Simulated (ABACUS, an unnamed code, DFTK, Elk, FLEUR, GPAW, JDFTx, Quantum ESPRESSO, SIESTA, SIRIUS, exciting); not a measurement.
## One calculation of LiCl, 12 ways

```
Cl Li
1.0
     0.00000    2.56477    2.56477
     2.56477    0.00000    2.56477
     2.56477    2.56477    0.00000
Cl Li
1 1
Direct
  0.50000 0.50000 0.50000
  0.00000 0.00000 0.00000
```

Alike in all runs: task equation of state; functional PBE; k mesh 9 × 9 × 9; occupations fermi-dirac, width 0.05 eV; no spin polarisation; no spin-orbit coupling.

```tsv
program and potentials	plane-wave cutoff (eV)	notes	equilibrium volume (Å³/atom)	bulk modulus (GPa)
SIESTA, files PseudoDojo sr-pbe-0.4.1-standard, DZP (energy shift 0.003 Ry; two zetas on semicore shells)	-	atomic basis	17.24	31.3
ABACUS, PseudoDojo NC SR 0.4.1 PBE standard, plane waves	1007	-	17.08	31.7
unnamed code, unnamed-code PAW (earlier soft set)	420	-	17.08	31.8
exciting, all-electron LAPW+lo, shipped species files, valence relativity zora	-	-	?	?
GPAW, GPAW PAW data sets (gpaw-data 1.2.1)	800	-	17.14	32.8
SIRIUS, PseudoDojo 0.4.1 PBE standard (scalar relativistic)	1030	-	17.08	31.8
Quantum ESPRESSO, SSSP 1.3 efficiency PBE	748	-	17.07	31.8
DFTK, PseudoDojo SR PBE 0.4.1 standard (PBE)	1007	-	17.08	31.7
Elk, all-electron APW+lo, large basis	-	-	17.08	31.7
unnamed code, all-electron LAPW, scalar-relativistic	-	-	17.08	31.7
JDFTx, PseudoDojo-SR-PBE-0.5-standard	1007	-	17.08	31.7
FLEUR, all-electron, FLAPW	-	-	17.08	31.8
```

Q: Estimate from the other rows what the run with exciting, all-electron LAPW+lo, shipped species files, valence relativity zora gave.

A: Equilibrium volume 17.09 Å³/atom; bulk modulus 31.4 GPa. The other rows, which needn't bracket it: equilibrium volume 17.07 to 17.24; bulk modulus 31.3 to 32.8.

Cost (inputs of 2 atoms): PBE equation of state in the unnamed code (2 runs), 5.9 to 25 s each on one thread. Each time covers all that its run computed. The hosts were shared with other jobs. The unnamed code was a development build. Quantum ESPRESSO was version 7.5.
